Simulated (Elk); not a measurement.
# S L2,3-edge absorption of SmS

```
Sm S
1.0
     0.00000    2.83100    2.83100
     2.83100    0.00000    2.83100
     2.83100    2.83100    0.00000
Sm S
1 1
Direct
  0.50000 0.50000 0.50000
  0.00000 0.00000 0.00000
```

Atoms are numbered in the order listed.

The cell is the one relaxed in the Materials Project (mp-1269), not relaxed further here; entries there can be hypothetical.

Semilocal functionals without a Hubbard term describe localised f shells poorly; where the shell is localised, the real material differs.

Runs of this kind can end on a higher state of the open shell or of the magnetic order, so this needn't be the ground state of the method.

Theory: DFT, PBE, all-electron APW+lo, Dirac cores, scalar-relativistic bands with second-variational spin-orbit coupling (Elk 11.2.3 with local patches).

The runs use a Γ-centred 10×10×10 k mesh, Fermi–Dirac smearing of 0.272 eV, R·Kmax = 8 on the mean sphere radius, lmax = 10, spin-polarised from start moments Sm1 up, magnetisation along z, ending with a spin moment of 5.75 μB in the cell; Elk's stock basis has no local orbital for empty d or f shells, so empty levels can lie too high; no run of a second program bears this one out, and levels, gaps and moments can depend on Elk's basis and start; Elk's second-variational spin–orbit coupling lacks p1/2 local orbitals, so p splittings of heavy atoms come out low, by 10 to 20 %.

The S 2p shell is put among the bands by a local orbital, and Im ε is summed over dipole transitions between independent particles: no core hole and no many-body shifts, Lorentzian width 0.27 eV, then smoothed by a Gaussian of σ = 0.45 eV. The mean is that of the xx, yy and zz components. Energies count from the threshold (the core level to the lowest empty state), 150 eV on the Kohn–Sham scale; measured edges lie higher. Transitions from the deeper spin–orbit partner start 1.3 eV higher, and overlap the range shown. Heights depend on the basis, and the smearing of the occupations adds weight just under the threshold. Peak positions grow less certain, by 1 to 2 eV, past some 12 eV over an onset, and fine ripples come from the finite k mesh.

(1) Where do the distinct peaks (prominence of 5 units or more within the range shown) of the orientation-averaged spectrum lie (height, with the largest as 100)?

(2) Tabulate the spectrum, scaled to 100 at the maximum of the mean.

Results:

(1) 5.0 eV (88), 14.1 eV (100).

(2) 
| E − threshold (eV) | mean |
| --- | --- |
| -1.4 | 5 |
| -0.9 | 5 |
| -0.4 | 7 |
| 0.0 | 10 |
| 0.5 | 14 |
| 1.0 | 19 |
| 1.5 | 25 |
| 1.9 | 33 |
| 2.4 | 43 |
| 2.9 | 54 |
| 3.4 | 62 |
| 3.8 | 72 |
| 4.3 | 81 |
| 4.8 | 87 |
| 5.3 | 88 |
| 5.7 | 84 |
| 6.2 | 77 |
| 6.7 | 67 |
| 7.1 | 58 |
| 7.6 | 52 |
| 8.1 | 47 |
| 8.6 | 46 |
| 9.0 | 47 |
| 9.5 | 50 |
| 10.0 | 54 |
| 10.5 | 57 |
| 10.9 | 58 |
| 11.4 | 56 |
| 11.9 | 56 |
| 12.4 | 62 |
| 12.8 | 74 |
| 13.3 | 89 |
| 13.8 | 98 |
| 14.3 | 100 |
| 14.7 | 96 |
| 15.2 | 89 |
| 15.7 | 81 |
| 16.2 | 73 |
| 16.6 | 69 |
| 17.1 | 68 |
| 17.6 | 67 |

The Elk run behind this (2 atoms in its input) needed 12 min on one thread (processor not recorded).
